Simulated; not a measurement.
# ZnNi: strain energy, fitted

ZnNi, P4/mmm, a = 2.669 Å, c = 3.221 Å. The structure is a COD entry; whether it is the stable form wasn't checked. The program: PBEsol, PAW, 420 eV, Γ-centred 20×20×16 mesh on 2 atoms, Gaussian smearing 0.10 eV; no spin polarisation. Series: biaxial strain in the a-b plane, c and atoms relaxed; x is the strain in per cent. y is the free energy over the unstrained cell, V0 = 11.468 Å³/atom.

| x (%) | y (meV/atom) |
| --- | --- |
| -3.0 | ? |
| -2.0 | 3.57 |
| -1.0 | 0.83 |
| 0.0 | 0.00 |
| 1.0 | 0.88 |
| 2.0 | 3.21 |
| 3.0 | 6.43 |

**Question.** Fit y = c2 x² + c3 x³ to the other rows, turn c2 into a modulus, and predict the missing energy.

**Answer.** Least squares on the rows shown. y = 0.8299 x² − 0.03595 x³. In eV per unit strain² c2 is 8.299; M is the biaxial modulus (E = M V0 ε²): 8.299 × 160.2 / (11.468) = 116 GPa. With a term in x⁴ added, the coefficient of x² becomes 0.8947, 8 % more, which shows how far this figure hangs on the form. At x = -3.0 the fit asked for gives 8.44 meV/atom. The run gave 8.47 meV/atom, so the fit is 0.03 meV/atom too low, within the rms miss on the fitted rows (0.10 meV/atom).

Cost: 7 runs of about 7.3 core-minutes in all, on Arm Neoverse V2 (shared hosts).